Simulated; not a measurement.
Crystal: La2O3.

```xyz
5
Lattice="3.9308 0.0000 0.0000 -1.9654 3.4042 0.0000 0.0000 0.0000 6.1120" Properties=species:S:1:pos:R:3 pbc="T T T"
La    0.0000    2.2694    1.5050
La    1.9654    1.1347    4.6070
O     0.0000    0.0000    0.0000
O     0.0000    2.2694    3.9477
O     1.9654    1.1347    2.1643
```

The cell is a database's computed one.

Base run:

```yaml
Program: an electronic-structure code
Functional: LDA
Potentials_or_basis: all-electron LAPW, scalar-relativistic
Cutoff: 258 eV
Density_cutoff: 1034 eV
Basis_error_allowed: 0.002 eV/atom
k_mesh: 8 × 8 × 5
Occupations: fermi-dirac, width 0.05 eV
Spin: no spin polarisation
```

Its results: band gap on the k mesh 3.78 eV, indirect (least direct gap 3.92 eV); pressure -6.3 GPa; largest force 0.167 eV/Å.

**Question.** After a change of settings the same cell gave: band gap on the k mesh 4.30 eV, indirect (least direct gap 4.45 eV); pressure 0.6 GPa; largest force 0.043 eV/Å. Which change was it?
A. functional from LDA to PBE; basis error allowed from 0.002 eV/atom to 0.001 eV/atom
B. functional from LDA to PBEsol
C. functional from LDA to PBE; potentials or basis from all-electron LAPW, scalar-relativistic to all-electron PAW datasets made for the crystal
D. functional from LDA to r2SCAN

**Answer.** D.

r2SCAN gives the wider gap, since meta-GGAs in the generalised Kohn-Sham scheme recover part of the derivative discontinuity.

Caveats: spin-orbit coupling is left out, which moves the levels of the heavy elements.

Not every run made on this cell is shown here.

Time and hardware: 7 timed runs behind this (inputs of 5 atoms) needed 8 to 39 s of wall time each (median 21 s), on 4 threads of various AMD EPYC, Arm Neoverse and Intel Xeon processors. For example: PBEsol single point, 8 s; LDA band structure, 19 s; PBE band structure, 21 s; PBEsol band structure, 23 s; r2SCAN band structure, 24 s; PBE single point, 39 s. The times give a sense of scale, and aren't a controlled comparison. The hosts were shared, and the program was a development build.
